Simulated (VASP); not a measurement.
# GaSe (R3m) in VASP: notebook

One crystal, GaSe, is run at these levels: PBE; tasks: relaxation of cell and atoms.

Everything below comes from runs of VASP 6.6.1. Logs are shortened: lines on timing, memory, paths and dates and some standing lists are left out, and cuts for length are marked.

## Step 1: The crystal as given

The structure is trigonal, space group R3m (No. 160). The conventional cell has a = 3.774 Å, b = 3.774 Å, c = 26.114 Å, α = 90.00°, β = 90.00°, γ = 120.00°. Around Ga (site symmetry 3m) lie 1 Ga at 2.44 Å and 3 Se at 2.47 Å. Around Ga (site symmetry 3m) lie 1 Ga at 2.44 Å and 3 Se at 2.47 Å. Se (site symmetry 3m) has 3 Ga at 2.47 Å as nearest neighbours. Around Se (site symmetry 3m) lie 3 Ga at 2.47 Å.

Measurements of this composition are mostly on another form, of space group No. 187.

## Step 2: Relaxation of cell and atoms, PBE

The input, INCAR:

```
SYSTEM = GaSe
ALGO = Normal
EDIFF = 1E-6
EDIFFG = -0.01
ENCUT = 300
GGA = PE
IBRION = 2
ISIF = 3
ISMEAR = 0
LASPH = .TRUE.
LCHARG = .FALSE.
LREAL = .FALSE.
LWAVE = .FALSE.
NELM = 80
NSW = 90
PREC = Accurate
SIGMA = 0.03
```

The input, KPOINTS:

```
k-points
0
G
  5 5 4
  0 0 0
```

The input, POSCAR:

```
GaSe
1.0
    1.8870902652      1.0895120726      8.7046986292
   -1.8870902652      1.0895120726      8.7046986292
    0.0000000000     -2.1790241452      8.7046986292
Ga Se
2 2
Direct
    0.9531865600      0.9531865600      0.9531865600
    0.0464604800      0.0464604800      0.0464604800
    0.2423276300      0.2423276300      0.2423276300
    0.4240253300      0.4240253300      0.4240253300
```

Potentials or basis: VASP PAW PBE potentials, release 64 (Ga, Se).

The run is started by

```
> cat potpaw_PBE.64/Ga/POTCAR potpaw_PBE.64/Se/POTCAR > POTCAR
> mpirun -np 1 vasp_std > vasp.out
```

OUTCAR:

```text
SYSTEM = GaSe
   EDIFF = 1E-6
   EDIFFG = -0.01
   ENCUT = 300
   GGA = PE
   IBRION = 2
   ISIF = 3
   ISMEAR = 0
   LASPH = .TRUE.
   LREAL = .FALSE.
   NELM = 80
   NSW = 90
   PREC = Accurate

 ion  position               nearest neighbor table
   1  0.953  0.953  0.953-   2 2.44   3 2.47   3 2.47   3 2.47
   2  0.046  0.046  0.046-   1 2.44   4 2.47   4 2.47   4 2.47
   3  0.242  0.242  0.242-   1 2.47   1 2.47   1 2.47
   4  0.424  0.424  0.424-   2 2.47   2 2.47   2 2.47

  LATTYP: Found a trigonal (rhomboedric) cell.
 ALAT       =     8.9732895000
 COS(alpha) =     0.9115471185

  Lattice vectors:

 A1 = (   1.8870902652,   1.0895120726,   8.7046986292)
 A2 = (  -1.8870902652,   1.0895120726,   8.7046986292)
 A3 = (   0.0000000000,  -2.1790241452,   8.7046986292)

Analysis of symmetry for initial positions (statically):
=====================================================================
 Subroutine PRICEL returns:
 Original cell was already a primitive cell.

 Routine SETGRP: Setting up the symmetry group for a
 trigonal (rhombohedral) supercell.

 Subroutine GETGRP returns: Found  6 space group operations
 (whereof  6 operations were pure point group operations)
 out of a pool of 12 trial point group operations.

The static configuration has the point symmetry C_3v.

Analysis of symmetry for dynamics (positions and initial velocities):
=====================================================================
 Subroutine PRICEL returns:
 Original cell was already a primitive cell.

 Routine SETGRP: Setting up the symmetry group for a
 trigonal (rhombohedral) supercell.

 Subroutine GETGRP returns: Found  6 space group operations
 (whereof  6 operations were pure point group operations)
 out of a pool of 12 trial point group operations.

The dynamic configuration has the point symmetry C_3v.

 Subroutine INISYM returns: Found  6 space group operations
 (whereof  6 operations are pure point group operations),
 and found     1 'primitive' translations

----------------------------------------------------------------------------------------

                                     Primitive cell

  volume of cell :     107.3816

  direct lattice vectors                    reciprocal lattice vectors
     1.887090265  1.089512073  8.704698629     0.264958179  0.152973676  0.038293495
    -1.887090265  1.089512073  8.704698629    -0.264958179  0.152973676  0.038293495
     0.000000000 -2.179024145  8.704698629     0.000000000 -0.305947352  0.038293495

  length of vectors
     8.973289500  8.973289500  8.973289500     0.308334516  0.308334516  0.308334516

  position of ions in fractional coordinates (direct lattice)
     0.953186560  0.953186560  0.953186560
     0.046460480  0.046460480  0.046460480
     0.242327630  0.242327630  0.242327630
     0.424025330  0.424025330  0.424025330

  ion indices of the primitive-cell ions
   primitive index   ion index
                 1           1
                 2           2
                 3           3
                 4           4

----------------------------------------------------------------------------------------

 KPOINTS: k-points

Automatic generation of k-mesh.
 Grid dimensions read from file:
 generate k-points for:    5    5    4

 Generating k-lattice:

  Cartesian coordinates                     Fractional coordinates (reciprocal lattice)
     0.052991636  0.030594735  0.007658699     0.200000000  0.000000000  0.000000000
    -0.052991636  0.030594735  0.007658699     0.000000000  0.200000000  0.000000000
     0.000000000 -0.076486838  0.009573374     0.000000000  0.000000000  0.250000000

  Length of vectors
     0.061666903  0.061666903  0.077083629

  Shift w.r.t. Gamma in fractional coordinates (k-lattice)
     0.000000000  0.000000000  0.000000000

[... 13 lines left out ...]
|        whereas your k-lattice is base-centered monoclinic.                  |
|                                                                             |
|     Results are often still useful ...                                      |
|                                                                             |
 -----------------------------------------------------------------------------

 WARNING: IBZKPT: internal override: KBLOWUP is changed to .FALSE.
      ... skipping the blow-up phase ...

 Subroutine IBZKPT returns following result:
 ===========================================

 Found     33 irreducible k-points:

 Following reciprocal coordinates:
            Coordinates               Weight
  0.000000  0.000000  0.000000      1.000000
  0.200000  0.000000 -0.000000      4.000000
  0.400000  0.000000  0.000000      4.000000
  0.200000  0.200000 -0.000000      2.000000
  0.400000  0.200000  0.000000      4.000000
 -0.400000  0.200000  0.000000      4.000000
[... 16 lines left out ...]
 -0.200000 -0.400000  0.250000      4.000000
 -0.200000 -0.200000  0.250000      2.000000
 [... further k-points ...]
   k-points           NKPTS =     33   k-points in BZ     NKDIM =     33   number of bands    NBANDS=     13
   number of dos      NEDOS =    301   number of ions     NIONS =      4
   total plane-waves  NPLWV = 157464
   dimension x,y,z NGX =    54 NGY =   54 NGZ =   54
   dimension x,y,z NGXF=   108 NGYF=  108 NGZF=  108
   ions per type =               2   2
   NGX,Y,Z   is equivalent  to a cutoff of  10.00, 10.00, 10.00 a.u.
   NGXF,Y,Z  is equivalent  to a cutoff of  20.01, 20.01, 20.01 a.u.
 SYSTEM =  GaSe
   PREC   = accura    normal or accurate (medium, high low for compatibility)
   ISTART =      0    job   : 0-new  1-cont  2-samecut
   ICHARG =      2    charge: 1-file 2-atom 10-const
   ISPIN  =      1    spin polarized calculation?
   LNONCOLLINEAR =      F non collinear calculations
   LSORBIT =      F    spin-orbit coupling
   LASPH  =      T    aspherical Exc in radial PAW
   ENCUT  =  300.0 eV  22.05 Ry    4.70 a.u.  12.67 12.67 12.67*2*pi/ulx,y,z
   NELM   =     80;   NELMIN=  2; NELMDL= -5     # of ELM steps
   EDIFF  = 0.1E-05   stopping-criterion for ELM
   LREAL  =      F    real-space projection
   EDIFFG = -.1E-01   stopping-criterion for IOM
   NSW    =     90    number of steps for IOM
   IBRION =      2    ionic relax: 0-MD 1-quasi-New 2-CG
   NFREE  =      1    steps in history (QN), initial steepest desc. (CG)
   ISIF   =      3    stress and relaxation
   ISYM   =      2    0-nonsym 1-usesym 2-fastsym
   POTIM  = 0.5000    time-step for ionic-motion
   TEBEG  =    0.0;   TEEND  =   0.0 temperature during run
   PSTRESS=    0.0 pullay stress
   NELECT =      18.0000    total number of electrons
   NUPDOWN=      -1.0000    fix difference up-down
   EMIN   =  10.00;   EMAX   =-10.00  energy-range for DOS
   EFERMI =   0.00;   METHOD = LEGACY
   ISMEAR =     0;   SIGMA  =   0.03  broadening in eV -4-tet -1-fermi 0-gaus
   EFERMI_NEDOS =   21; number of points for ismear=-14 and -15
   IALGO  =     38    algorithm
   IMIX   =      4    mixing-type and parameters
     AMIX     =   0.40;   BMIX     =  1.00
     AMIX_MAG =   1.60;   BMIX_MAG =  1.00
  volume/ion in A,a.u.               =      26.85       181.16
  Fermi-wavevector in a.u.,A,eV,Ry     =   0.902656  1.705773 11.085870  0.814788
  Thomas-Fermi vector in A             =   2.025886
   LORBIT       =      0    0 simple, 1 ext, 2 COOP (PROOUT), +10 PAW based schemes
   GGA     = PE    functional components
   LHFCALC =     F    Hartree Fock is set to
   AEXX    =    0.0000 exact exchange contribution
   IVDW    =     0    specifies the selected vdW correction
   LEPSILON=     F    determine dielectric tensor
   LRPA    =     F    only Hartree local field effects (RPA)
 conjugate gradient relaxation of ions
 non-spin polarized calculation
 Gauss-broadening in eV      SIGMA  =   0.03
  energy-cutoff  :      300.00
  volume of cell :      107.38
 maximum number of plane-waves:      1291
 NGX is ok and might be reduce to    54
   NGX = 25   NGY = 25   NGZ = 25

--------------------------------------- Ionic step        1  -------------------------------------------

 number of electron      18.0000003 magnetization

 Free energy of the ion-electron system (eV)
  ---------------------------------------------------
  ext. energy  EPLUGINS =         0.00000000
  ---------------------------------------------------
  free energy    TOTEN  =       -15.18941087 eV

  energy without entropy =      -15.18941087  energy(sigma->0) =      -15.18941087

------------------------ aborting loop because EDIFF is reached ----------------------------------------

  FORCE on cell =-STRESS in cart. coord.  units (eV):
  Direction    XX          YY          ZZ          XY          YZ          ZX
  --------------------------------------------------------------------------------------
  -------------------------------------------------------------------------------------
  Total        1.6077119      1.6077119      1.5058624      0.0000000      0.0000000      0.0000000
  in kB       23.9877269     23.9877269     22.4680897      0.0000000      0.0000000      0.0000000
  external PRESSURE =      23.4811811 kB  Pullay stress =       0.0000000 kB
[... 253 lines left out ...]
--------------------------------------- Ionic step        8  -------------------------------------------

 number of electron      18.0000004 magnetization

 Free energy of the ion-electron system (eV)
  ---------------------------------------------------
  ext. energy  EPLUGINS =         0.00000000
  ---------------------------------------------------
  free energy    TOTEN  =       -15.22282442 eV

  energy without entropy =      -15.22282442  energy(sigma->0) =      -15.22282442

 E-fermi :   1.1008     XC(G=0):  -8.1972

 val. band max:        0.9762530074   @ k =   0.4000   0.4000   0.5000
 cond. band min:       2.7788212301   @ k =   0.0000   0.0000   0.5000
 fundamental gap:      1.8025682228
 Fermi energy:         1.1007876482

 k-point     1 :       0.0000    0.0000    0.0000
  band No.  band energies     occupation
      1     -12.5173      2.00000
      2     -12.3343      2.00000
      3      -5.3477      2.00000
      4      -2.4428      2.00000
      5       0.0264      2.00000
      6       0.0264      2.00000
      7       0.1235      2.00000
      8       0.1235      2.00000
      9       0.1730      2.00000
     10       2.7873      0.00000
     11       3.4660      0.00000
     12       5.3318      0.00000
     13       5.3318      0.00000
[... 354 lines left out ...]
  band No.  band energies     occupation
      1     -11.4471      2.00000
      2     -11.3676      2.00000
      3      -5.8666      2.00000
      4      -4.8916      2.00000
      5      -2.3888      2.00000
      6      -1.2043      2.00000
      7      -0.9798      2.00000
      8      -0.9549      2.00000
      9      -0.4809      2.00000
     10       2.8523      0.00000
     11       2.9381      0.00000
     12       5.0218      0.00000
     13       5.2548      0.00000

 [... further k-points ...]
[... 5 lines left out ...]
  --------------------------------------------------------------------------------------
  -------------------------------------------------------------------------------------
  Total        0.0053455      0.0053455      0.0314112      0.0000000      0.0000000      0.0000000
  in kB        0.0766493      0.0766493      0.4504033      0.0000000      0.0000000      0.0000000
  external PRESSURE =       0.2012340 kB  Pullay stress =       0.0000000 kB
[... 19 lines left out ...]
  FREE ENERGIE OF THE ION-ELECTRON SYSTEM (eV)
  ---------------------------------------------------
  free  energy   TOTEN  =       -15.2228244233 eV

  energy  without entropy=      -15.2228244233  energy(sigma->0) =      -15.22282442

 reached required accuracy - stopping structural energy minimisation
```

Wall time 6.6 min (1 thread of Intel Xeon Platinum 8259CL at 2.50GHz (Skylake/Cascade Lake), shared host); peak memory 0.41 GiB.

What came out:

| Item | Value |
| --- | --- |
| Free energy | -15.2228 eV |
| Relaxed volume | 27.93 Å³/atom |
| Relaxed cell | a = 9.092 Å, b = 9.092 Å, c = 9.092 Å, α = 24.29°, β = 24.29°, γ = 24.29° |
| Space group after relaxing (to 0.05 Å) | R3m (No. 160) |
| Energy gained by relaxing | 8.4 meV/atom |
| Ionic steps | 8 |
| Pressure after relaxing | 0.0 GPa |
| Largest force after relaxing | 0.005 eV/Å |
| Band gap on the k mesh | 1.80 eV, indirect (least direct gap 1.94 eV) |

Forces on the atoms (eV/Å):
```
Ga   0.000  0.000  0.004
Ga   0.000  0.000 -0.005
Se   0.000  0.000  0.003
Se   0.000  0.000 -0.002
```

Step by step:
| step | energy change (eV) | largest force (eV/Å) | pressure (GPa) | volume (Å³) |
| --- | --- | --- | --- | --- |
| 1 | 0.0000 | 0.3701 | 2.35 | 107.38 |
| 2 | -0.0220 | 0.2870 | -1.04 | 113.61 |
| 3 | -0.0322 | 0.1418 | 0.09 | 111.29 |
| 4 | -0.0334 | 0.0171 | 0.02 | 111.67 |
| 5 | -0.0334 | 0.0177 | 0.01 | 111.66 |
| 6 | -0.0334 | 0.0182 | 0.01 | 111.65 |
| 7 | -0.0334 | 0.0121 | 0.02 | 111.69 |
| 8 | -0.0334 | 0.0049 | 0.02 | 111.74 |

Final structure:
```
Ga Se
1.0
     1.91242    1.10414    8.81934
    -1.91242    1.10414    8.81934
     0.00000   -2.20827    8.81934
Ga Se
2 2
Direct
  0.95312 0.95312 0.95312
  0.04654 0.04654 0.04654
  0.24202 0.24202 0.24202
  0.42431 0.42431 0.42431
```

Levels at points of the mesh, in eV from the valence-band top:
```csv
k point,band 7,band 8,band 9,band 10,band 11,band 12
"(0.00, 0.00, 0.00)",-0.85,-0.85,-0.80,1.81,2.49,4.36
"(0.00, 0.00, 0.50)",-2.00,-1.92,-1.59,1.80,2.06,4.15
```

Caveat: the k mesh is coarse (spacing up to 0.48 Å⁻¹), so the values aren't converged; an odd mesh through Γ misses points on the zone boundary, where band edges often lie.

(Part 1 of 2 ends here.)
